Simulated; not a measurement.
Spin-resolved density of states of EuMg (Pm-3m)

The geometry is a structure from the Materials Project, held fixed and not relaxed.

Functional, mesh and filling: PBE, 8×8×8 k mesh, Fermi–Dirac smearing of 0.05 eV. LAPW is all-electron LAPW. Site moments are integrated in spheres about the atoms.

The input and its command:

```yaml
crystal:
  lattice:
    - [4.04133276, 0.0, 0.0]
    - [0.0, 4.04133276, 0.0]
    - [0.0, 0.0, 4.04133276]
  atoms:
    - { symbol: Eu, position: [0.5, 0.5, 0.5], spin: 6.9 }
    - { symbol: Mg, position: [0.0, 0.0, 0.0] }
magnetization:
  spin_polarized: true
kpoints:
  mp_grid: { grid: [8, 8, 8] }
scf:
  occupations: { method: fermi_dirac, width: 0.05 }
hamiltonian:
  xc: pbe
  pseudopotentials: { kind: all_electron, lapw: { basis_error: 0.001 } }
output:
  forces: true
  stress: true
  eigenvalues: false
  populations: true
  dos: { projected: true, de: 0.1, e_range: [-8, 5] }
```

Command: `dft run input.yaml --threads 1 --pin off --max-ram 3072MiB --backend cpu --events-out ev --progress --plain --runs-dir out`

Give the density of states by spin, smoothed by a Gaussian of 0.15 eV.


```
E − E_F (eV)  majority (states/eV/cell)  minority (states/eV/cell)
       -7.00                       0.00                       0.00
       -6.60                       0.00                       0.00
       -6.20                       0.00                       0.00
       -5.80                       0.00                       0.00
       -5.40                       0.00                       0.00
       -5.00                       0.06                       0.00
       -4.60                       0.13                       0.06
       -4.20                       0.18                       0.13
       -3.80                       0.24                       0.19
       -3.40                       0.33                       0.25
       -3.00                       0.48                       0.35
       -2.60                       0.67                       0.55
       -2.20                       0.39                       0.64
       -1.80                       0.32                       0.30
       -1.40                       0.49                       0.26
       -1.00                       1.19                       0.36
       -0.60                       7.50                       0.80
       -0.20                       9.64                       0.91
        0.20                       1.52                       0.77
        0.60                       0.73                       0.95
        1.00                       0.68                       0.72
        1.40                       1.22                       0.49
        1.80                       1.36                       1.10
        2.20                       1.51                       1.11
```
Site moments (μB): Eu1 7.08, Mg2 0.03. Cell moment 7.24 μB.

Löwdin populations of d and f shells (filled inner shells left out):

```
 shell    up  down
Eu1 5d  1.20  0.87
Eu1 4f  6.85  0.01
```

Without U a semilocal functional puts the f levels too near the Fermi level, which can change moments and the order of magnetic states; site and cell moments are spin moments. Spin–orbit coupling is left out although heavy atoms are present. With open f shells a run can end in a state that isn't the lowest. These are results for the start and cell typed. The real compound can order otherwise, in a larger cell, or not at all, since semilocal functionals at zero temperature often overstate magnetism.

The run behind this (2 atoms in its input) needed 24 s of wall time on one thread of Arm Neoverse V2, with a peak memory of 0.42 GiB. The host was shared with other jobs. The program was a development build.
